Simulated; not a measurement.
Debugging an equation of state with a fit of AlAs, space group Fm-3m (unnamed code through its Python package).

`run_eos.py`:
```python
# -*- coding: utf-8 -*-
"""Bulk modulus of AlAs from an E(V) curve."""

import warnings

import dft as az
import numpy as np
from pymatgen.analysis.eos import EOS

VECTORS = np.array([
    [0.0, 2.648456, 2.648456],
    [2.648456, 0.0, 2.648456],
    [2.648456, 2.648456, 0.0],
])
SITES = [
    ("Al", (0.5, 0.5, 0.5)),
    ("As", (0.0, 0.0, 0.0)),
]


def crystal_on(cell):
    crystal = az.Crystal(lattice=az.Lattice.of(cell))
    for symbol, position in SITES:
        crystal = crystal.atom(symbol, position)
    return crystal

warnings.simplefilter("ignore", az.DeckWarning)

# scale the volume, keep shape and fractions
volumes, energies = [], []
for scale in np.linspace(0.95, 1.07, 5):
    cell = VECTORS * scale ** (1 / 3)
    setup = (
        crystal_on(cell).calculation()
        .functional("pbesol")
        .basis(35 * az.Ry)
        .occupations(az.OccupationsMethod.FIXED)  # whole-number filling, right only where there is a gap
        .kpoints(6, 6, 6)
    )
    report = setup.run(threads=1).report
    volumes.append(abs(np.linalg.det(cell)) / len(SITES))
    energies.append(report["free_energy_ev"] / len(SITES))
    print(f"V = {volumes[-1]:8.4f} A^3/atom  F = {energies[-1]:.5f} eV/atom")

for form in ["birch_murnaghan"]:
    fit = EOS(eos_name=form).fit(volumes, energies)
    print(f"{form:18s} V0 {fit.v0:8.4f} A^3/atom  B0 {fit.b0_GPa:7.1f} GPa  B1 {fit.b1:5.2f}")
```

`python run_eos.py` gives:
```text
RunWarning: iter 1: σ=0 fill of 9 bands saw a band overlap (occupied 10.2557 eV > unoccupied 7.9781 eV) — on an unconverged iterate often a transient of an unconverged empty band; one that stands at the close is told there (band_overlap_at_count); if the run [...]
RunWarning: the bands overlap at the fill by count (9 filled at each k-point of a channel): the highest filled level, 10.311340 eV at k-index 8, stands 2.3848 eV over the lowest empty one, 7.926523 eV at k-index 12, so that a fill of the lowest levels lies [...]
V =  17.6483 A^3/atom  F = -2668.91316 eV/atom
V =  18.2056 A^3/atom  F = -2668.91222 eV/atom
V =  18.7629 A^3/atom  F = -2668.90218 eV/atom
V =  19.3202 A^3/atom  F = -2668.88446 eV/atom
V =  19.8775 A^3/atom  F = -2668.86026 eV/atom
birch_murnaghan    V0  17.8707 A^3/atom  B0    92.7 GPa  B1  4.46
```
(Warnings from the package without file and line, shortened, repeats left out.)

The script ran to its end, but the result can't be trusted. Why?

The fault: fixed occupations, though the bands overlap at this level of theory. Mended:

```diff
--- before
+++ after
@@ -36,3 +36,3 @@
         .basis(35 * az.Ry)
-        .occupations(az.OccupationsMethod.FIXED)  # whole-number filling, right only where there is a gap
+        .occupations("fermi_dirac", width=0.1)  # fractional filling near the Fermi level
         .kpoints(6, 6, 6)
```

With that change:

```console
$ python run_eos.py
V =  17.6483 A^3/atom  F = -2669.01852 eV/atom
V =  18.2056 A^3/atom  F = -2669.02288 eV/atom
V =  18.7629 A^3/atom  F = -2669.01795 eV/atom
V =  19.3202 A^3/atom  F = -2669.00510 eV/atom
V =  19.8775 A^3/atom  F = -2668.98552 eV/atom
birch_murnaghan    V0  18.1736 A^3/atom  B0    87.8 GPa  B1  4.27
```

What to keep in mind:
- Absolute energies stand on the zero of these potentials, so only differences at equal settings mean something.
- For a metal this k-point mesh is coarse: on a finer one energies can move by several to tens of meV an atom and pressures by half a GPa or more, differences at one mesh by less.
- This cell is a computed structure, which may not be the phase found in nature.
- The whole script took 3.8 s on 1 thread of Arm Neoverse V2, on a shared host, peak memory 0.43 GiB.

(A comment or docstring line of the script was reworded after the run, the code is as it ran; lines on the test bed's own set-up are left out of the output.)
